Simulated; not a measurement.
Electric field gradients in Ti3Zn2O8

The cell is a computed structure from the Materials Project (it need not be an observed phase).

Space group C2/m (No. 12); a = 10.4981, b = 5.9912, c = 5.0170 Å, β = 112.45°.

| site | Wyckoff | site symmetry | x | y | z |
| --- | --- | --- | --- | --- | --- |
| Ti1 | 2c | 2/m | 0.0000 | 0.0000 | 0.5000 |
| Ti2 | 4g | 2 | 0.5000 | 0.2330 | 0.0000 |
| Zn | 4i | m | 0.7150 | 0.0000 | 0.6519 |
| O6 | 4i | m | 0.3947 | 0.0000 | 0.0733 |
| O8 | 4i | m | 0.8923 | 0.0000 | 0.0785 |
| O10 | 8j | 1 | 0.6140 | 0.7270 | 0.4100 |

One atom of each set is listed; the run and its k-mesh use a cell of 13 atoms with edges of 6.04, 6.04, 5.02 Å.

The numbers come from a DFT calculation (PBE, plane waves and PAW (field gradients read without the response of the frozen cores, which leaves them typically 4 to 6 % off), scalar-relativistic, 420 eV cutoff, Γ-centred 5×5×5 k-points, Fermi–Dirac smearing 0.02 eV).

C_Q = eQV_zz/h, which is 24.18 MHz for Q = 1 b and V_zz = 10²¹ V/m²; η = (V_xx − V_yy)/V_zz.

Ti-49: I = 7/2, Q = 247.0 mb; Zn-67: I = 5/2, Q = 122.0 mb; O-17: I = 5/2, Q = -25.58 mb. Nuclear quadrupole moments: year-2017 set (Pyykkö).

| site | atoms | first shell | V_xx, V_yy, V_zz (10²¹ V/m²) | η | C_Q (MHz) |
| --- | --- | --- | --- | --- | --- |
| Ti1 | 1 | 6 O at 1.97–1.98 Å | 0.051, 1.72, -1.78 | 0.94 | -10.6 |
| Ti2 | 2 | 6 O at 1.90–2.08 Å | -0.63, -2.08, 2.71 | 0.54 | 16.2 |
| Zn | 2 | 6 O at 2.07–2.37 Å | -0.36, -0.69, 1.06 | 0.31 | 3.11 |
| O6 | 2 | 2 Ti at 1.90 Å, 1 Zn at 2.11 Å | -0.85, -2.48, 3.33 | 0.49 | -2.06 |
| O8 | 2 | 3 Ti at 1.98–2.08 Å, 1 Zn at 2.24 Å | 0.26, 1.86, -2.12 | 0.75 | 1.31 |
| O10 | 4 | 2 Ti at 1.96–1.97 Å, 2 Zn at 2.07–2.37 Å | -1.03, -2.14, 3.17 | 0.35 | -1.96 |

At O6 V_zz points along its one bond to Zn (within 8°).

Where η is near 1 the sign of V_zz means little.

Hardware: 1 thread of Intel Xeon Platinum 8259CL CPU @ 2.50GHz (Skylake/Cascade Lake) (x86_64; 16 cores open to the job, memory cap 3.0 GiB, no GPU), a shared host with a load of 0.6 a core. Wall time 36 s, CPU time 36 s, peak memory 0.66 GiB.
